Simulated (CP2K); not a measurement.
## BeNi: energy against volume and a worked fit

```
CELL_PARAMETERS angstrom
2.58700 0.00000 0.00000
0.00000 2.58700 0.00000
0.00000 0.00000 2.58700
ATOMIC_POSITIONS crystal
Ni 0.50000 0.50000 0.50000
Be 0.00000 0.00000 0.00000
```

The cell comes from a database or a generator and needn't be the stable form of this composition.

The cell was scaled at fixed shape and fractions and run with CP2K, GTH_POTENTIALS Ni GTH-PADE-q18, Be GTH-PADE-q4; TZVP-MOLOPT-SR-GTH, TZVP-MOLOPT-PBE-GTH basis; LDA, k mesh 10 × 10 × 10 on the cell of 2 atoms, fermi-dirac occupations of 0.05 eV, collinear spin, ferromagnetic start, no spin-orbit coupling. Energies are those that the program minimises, any entropy of the smearing included. For a metal such a mesh isn't converged to the digits shown. The magnetic state is the one that the start led to, which needn't be the lowest.

```csv
V (Å³/atom),energy over the lowest row (meV/atom)
8.1374,3.94
8.3106,0.00
8.4837,1.07
8.6568,?
8.8300,16.23
9.0031,29.46
9.1762,45.89
```

Fit the third-order Birch-Murnaghan form, give V0, B0 and B′, and predict the energy left open.

With y = (V0/V)^(2/3), E = E0 + (9 V0 B0/16) [(y - 1)³ B′ + (y - 1)² (6 - 4y)]. Least squares through the rows shown give V0 = 8.3577 Å³/atom, E0 = -0.18 meV, B0 = 217.3 GPa (1 eV/Å³ = 160.218 GPa) and B′ = 4.30, with a largest miss of 0.01 meV. At V = 8.6568 the form with these constants gives 6.64 meV; the run gave 6.63 meV an atom.

The LDA equation of state behind this (2 atoms in its input) needed 7.1 min on one thread of Intel Xeon Platinum 8559C (Emerald Rapids). The host was shared, so the time is rough.
